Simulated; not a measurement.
BaF2 (Frankdicksonite), 3 atoms in the cell. It takes space group Fm-3m (No. 225, cubic). The conventional cell has a = 6.200 Å, b = 6.200 Å, c = 6.200 Å, α = 90.00°, β = 90.00°, γ = 90.00°. Around Ba (site symmetry m-3m) lie 8 F at 2.68 Å. F (site symmetry -43m) is surrounded by 4 Ba at 2.68 Å. 

| Property | Result |
| --- | --- |
| Program | unnamed code |
| Task | single point |
| Functional | PBE |
| Potentials or basis | all-electron LAPW, scalar-relativistic |
| Cutoff | 215 eV (chosen from the basis error) |
| Basis error allowed | 0.001 eV/atom |
| k mesh | 8 × 8 × 8 |
| Occupations | fermi-dirac, width 0.05 eV |
| Spin | no spin polarisation |

Potentials or basis: all-electron LAPW, scalar-relativistic.

Command:

```bash
$ dft run input.yaml --threads 2 --pin off --max-ram 6144MiB --backend cpu --events-out ev --progress --plain --runs-dir out
```

Hardware: 2 threads of Arm Neoverse V1, on a shared host.

Q: How long does it take, and how much memory?

A: Wall time 5.7 s on 2 threads of Arm Neoverse V1, with other jobs on the host, peak memory 0.32 GiB. Counts: scf iterations 8, plane waves 411, k points 29, bands 26.
